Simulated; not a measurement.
**ZrOs: strain energy, fitted**

ZrOs, Pm-3m, a = 3.282 Å. The structure is a COD entry; whether it is the stable form wasn't checked. The program: PBE, PAW, 420 eV, Γ-centred 12×12×12 mesh on 2 atoms, Gaussian smearing 0.10 eV; no spin polarisation. Series: strain along c alone, the other axes held, atoms fixed by symmetry; x is the strain in per cent. y is the free energy over the unstrained cell, V0 = 17.680 Å³/atom.

```
x (%) y (meV/atom)
 -3.0             ?
 -2.0          8.59
 -1.0          2.07
  0.0          0.00
  1.0          2.12
  2.0          8.17
  3.0         17.94
```

Q: Fit y = c2 x² + c3 x³ to the other rows, turn c2 into a modulus, and predict the missing energy.

A: Least squares on the rows shown. y = 2.0883 x² − 0.030718 x³. In eV per unit strain² c2 is 20.88; this is C33 with relaxed ions (E = ½ C33 V0 ε²): 2 × 20.88 × 160.2 / (17.680) = 378 GPa. The unstrained cell keeps some stress along the strain, worth a slope of 0.07 meV/atom per %, which the form leaves out. At x = -3.0 the fit asked for gives 19.62 meV/atom. The run gave 19.83 meV/atom, so the fit is 0.21 meV/atom too low, 1.1 % of the span of the series, against an rms of 0.05 meV/atom on the fitted rows. The row lies outside the fitted range. With a term in x⁴ added, a fit to the same known rows predicts 19.34 meV/atom, further off still.

Spin–orbit coupling is left out, which can shift energies with elements as heavy as these.

Run times: 7 of the runs behind this (PBE single point; inputs of 2 atoms) took 2.9 to 6.4 s of wall time each (median 6.1 s), on one thread (processor not recorded). The program was a development build.
